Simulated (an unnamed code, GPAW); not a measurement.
**PBE, HSE06, r2SCAN, PBEsol against experiment: the band gap of 7 crystals**

Computed band gap (eV) beside measured values. Gaps hold for the cell as given (a database cell, not always the measured one). They are the smaller of the mesh's gap and, where one was run, the band path's. † marks indirect gaps read on the mesh alone; where an edge lies between its points they come out too high, by up to a few tenths of an eV. Brackets give the space group and the cell's volume in Å³ per atom. Spin polarisation and spin-orbit coupling are off unless named.

- PBE: unnamed code (all-electron LAPW, scalar-relativistic) for MgO, PbSe, GaAs, BN, PbTe; GPAW (GPAW PAW data sets (gpaw-data 1.2.1)) for SiC, C; cutoffs 600 to 800 eV for plane waves; k meshes of 343 to 2197 points
- HSE06: unnamed code (PAW datasets made for the crystal) for MgO, PbSe, SiC, GaAs, BN, PbTe; GPAW (GPAW PAW data sets (gpaw-data 1.2.1), made for PBE) for C; cutoffs 270 to 600 eV; k meshes of 216 to 1000 points
- r2SCAN: GPAW (GPAW PAW data sets (gpaw-data 1.2.1), made for PBE); cutoffs 600 to 800 eV; k meshes of 343 to 2197 points
- PBEsol: unnamed code (all-electron LAPW, scalar-relativistic); k meshes of 343 to 2197 points

```csv
crystal,measured,T (K),PBE,HSE06,r2SCAN,PBEsol
MgO (Fm-3m; 9.22),7.77,295,4.86,6.61,5.80,4.76
PbSe (Fm-3m; 28.67),0.28,300,?,0.68,0.53,0.20
SiC (F-43m; 10.35),2.42,-,1.35†,2.23†,1.74†,1.24†
GaAs (F-43m; 22.59),1.52,1,0.52,1.43,1.07,0.45
BN (F-43m; 5.96),6.4,300,?,5.77†,4.99,4.28
PbTe (Fm-3m; 33.73),0.19,4,?,1.11,0.98,0.66
C (Fd-3m; 5.67),5.47,300,4.17†,5.36†,4.39†,4.04†
```

Measured values are compiled from printed reference works, often rounded. A dash under T means that the source gives none. Measured gaps of wide-gap crystals can be optical edges, which lie under the fundamental gap.

Problem. What would PBE give where the table is open?

Solution. PbSe 0.29; BN 4.46; PbTe 0.73 eV. Over all rows, as printed, its mean signed error is -1.10 eV and its mean absolute error 1.25 eV. Semilocal Kohn-Sham gaps usually fall short of quasiparticle gaps. The runs are for a static lattice, while the measurements hold temperature and zero-point motion. No column holds spin-orbit coupling, which bears on the band edges of PbSe, GaAs, PbTe and lowers the gaps of lead salts by tenths of an eV. Exact exchange on meshes of this size isn't fully converged. Semilocal gaps of lead salts at or over the measured ones come from the missing coupling. Columns can differ in programs, potentials, basis sets, cutoffs, meshes, task and smearing within a row, which adds scatter of its own. Where several set-ups ran one level, the entry is one near their median; a run lay far from it for GaAs, BN, MgO, PbTe.

Run times of the runs behind this (inputs of 2 atoms), on various AMD EPYC, Arm Neoverse and Intel Xeon processors, for example: PBE band structure in the unnamed code (5 runs), 6.2 to 41 s each on one thread; PBEsol band structure in the unnamed code (5 runs), 4.5 to 21 s each on one thread; PBEsol single point in the unnamed code, 13 s on one thread; PBEsol elastic-constant run in the unnamed code, 37 s on one thread. The times give a sense of scale. The hosts were shared, and the unnamed code was a development build.
